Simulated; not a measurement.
The system is Ag2S.

```
Ag S
1.0
     0.00000    3.12399    3.12399
     3.12399    0.00000    3.12399
     3.12399    3.12399    0.00000
Ag S
2 1
Direct
  0.25000 0.25000 0.25000
  0.75000 0.75000 0.75000
  0.00000 0.00000 0.00000
```

The cell is a database's computed one.

```yaml
Program: an electronic-structure code
Task: relaxation of cell and atoms
Functional: RPBE
Dispersion: D4
Potentials_or_basis: built-in PAW
Cutoff: "420 eV (not typed: the program's choice for these potentials)"
k_mesh: 7 × 7 × 7
Occupations: fermi-dirac, width 0.05 eV
Spin: no spin polarisation
```

At the start: volume 20.33 Å³/atom.

**Question.** How do energy, volume and symmetry change on relaxing?

**Answer.** It ends after 5 steps and the volume is 19.08 Å³/atom (-6.1 %); space group Fm-3m (No. 225, to 0.05 Å).

The path:
```tsv
step	energy change (eV)	largest force (eV/Å)	volume (Å³)
1	0.0000	0.0000	60.98
2	-0.0486	0.0000	56.55
3	-0.0503	0.0000	57.35
4	-0.0503	0.0000	57.25
5	-0.0488	0.0000	57.25
```

Final structure:
```
CELL_PARAMETERS angstrom
0.00000 3.05893 3.05893
3.05893 0.00000 3.05893
3.05893 3.05893 0.00000
ATOMIC_POSITIONS crystal
Ag 0.25000 0.25000 0.25000
Ag 0.75000 0.75000 0.75000
S 0.00000 0.00000 0.00000
```

Caveat: the plane-wave basis is chosen anew once the cell has moved, so the energies of steps on either side of that aren't comparable; pairwise dispersion overbinds metals, which lowers pressure and volume; the PAW data sets come from PBE, with cores solved anew for the run's functional, which leaves a small shift of forces and pressure.

Time and hardware: the RPBE+D4 cell relaxation behind this (3 atoms in its input) took 2.5 s (wall time) on 2 threads of AMD EPYC 9R14 (Zen 4), with a peak memory of 0.41 GiB. Launch command: `dft run input.yaml --threads 2 --pin off --max-ram 5632MiB --backend cpu --events-out ev --progress --plain --runs-dir out`. The host was shared with other jobs. The program was a development build.
